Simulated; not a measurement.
Field gradients at the nuclei in ZrPbO3

The cell is a Materials Project structure (computed, not necessarily an observed phase), atoms as given.

```yaml
crystal:
  lattice:
    - [5.92742, 0.00000, 0.00000]
    - [0.00000, 8.35431, 0.00000]
    - [0.00000, 0.00000, 5.88933]
  atoms:
    - { symbol: Zr, position: [0.00000, 0.00000, 0.00000] }
    - { symbol: Zr, position: [0.00000, 0.50000, 0.00000] }
    - { symbol: Zr, position: [0.50000, 0.00000, 0.50000] }
    - { symbol: Zr, position: [0.50000, 0.50000, 0.50000] }
    - { symbol: Pb, position: [0.52386, 0.25000, 0.00693] }
    - { symbol: Pb, position: [0.02386, 0.25000, 0.49307] }
    - { symbol: Pb, position: [0.97614, 0.75000, 0.50693] }
    - { symbol: Pb, position: [0.47614, 0.75000, 0.99307] }
    - { symbol: O, position: [0.01578, 0.75000, 0.07723] }
    - { symbol: O, position: [0.28751, 0.04019, 0.21151] }
    - { symbol: O, position: [0.28751, 0.45981, 0.21151] }
    - { symbol: O, position: [0.78751, 0.04019, 0.28849] }
    - { symbol: O, position: [0.78751, 0.45981, 0.28849] }
    - { symbol: O, position: [0.51578, 0.75000, 0.42277] }
    - { symbol: O, position: [0.48422, 0.25000, 0.57723] }
    - { symbol: O, position: [0.21249, 0.54019, 0.71151] }
    - { symbol: O, position: [0.21249, 0.95981, 0.71151] }
    - { symbol: O, position: [0.71249, 0.54019, 0.78849] }
    - { symbol: O, position: [0.71249, 0.95981, 0.78849] }
    - { symbol: O, position: [0.98422, 0.25000, 0.92277] }
```

Atoms are numbered from 1 in the order listed; like atoms form one site, named after its first atom.

Computed with an electronic-structure code: DFT, LDA, plane waves and PAW (field gradients read without the response of the frozen cores, which leaves them typically 4 to 6 % off), scalar-relativistic, 420 eV cutoff, Γ-centred 4×3×4 k-points, Fermi–Dirac smearing 0.02 eV.

C_Q = eQV_zz/h, which is 24.18 MHz for Q = 1 b and V_zz = 10²¹ V/m²; η = (V_xx − V_yy)/V_zz. Directions are in the Cartesian axes of the cell vectors above, for the atom listed; none is given where the gradient is under 0.02 or η is above 0.95.

| site | first atom | first shell | V_zz (10²¹ V/m²) | η | direction of V_zz (x, y, z) |
| --- | --- | --- | --- | --- | --- |
| Zr | 1 | 6 O at 2.14 Å | 0.90 | 0.54 | 0.86 0.30 -0.41 |
| Pb | 5 | 8 O at 2.54–2.96 Å; also 2 O at 3.24–3.37 Å | -9.89 | 0.59 | -0.51 0.00 0.86 |
| O9 | 9 | 2 Zr at 2.14 Å, angle 155°; also 3 Pb at 2.54–3.24 Å | -1.52 | 0.74 | 0.00 1.00 0.00 |
| O10 | 10 | 2 Zr at 2.14 Å, angle 155°; also 3 Pb at 2.55–2.96 Å | -1.61 | 0.25 | 0.74 -0.07 0.66 |

At O9 and O10 V_zz runs parallel to the line that joins its two neighbours (within 5°) in each case.

At this cell the LDA pressure is -11 GPa, so with LDA the cell would shrink if it were relaxed. Spin–orbit coupling is left out, which by the program's warning shifts gradients at and beside heavy atoms such as Pb by some per cent, and by up to a factor of two.

Cost: the run behind this (20 atoms in its input) took 37 s of wall time on one thread of Intel Xeon Platinum 8488C (Sapphire Rapids), with a peak memory of 0.82 GiB. Command: `dft run input.yaml --threads 1 --pin off --max-ram 3072MiB --backend cpu --events-out ev --progress --plain --runs-dir out`. The host was shared, so the time is rough. The program was a development build.
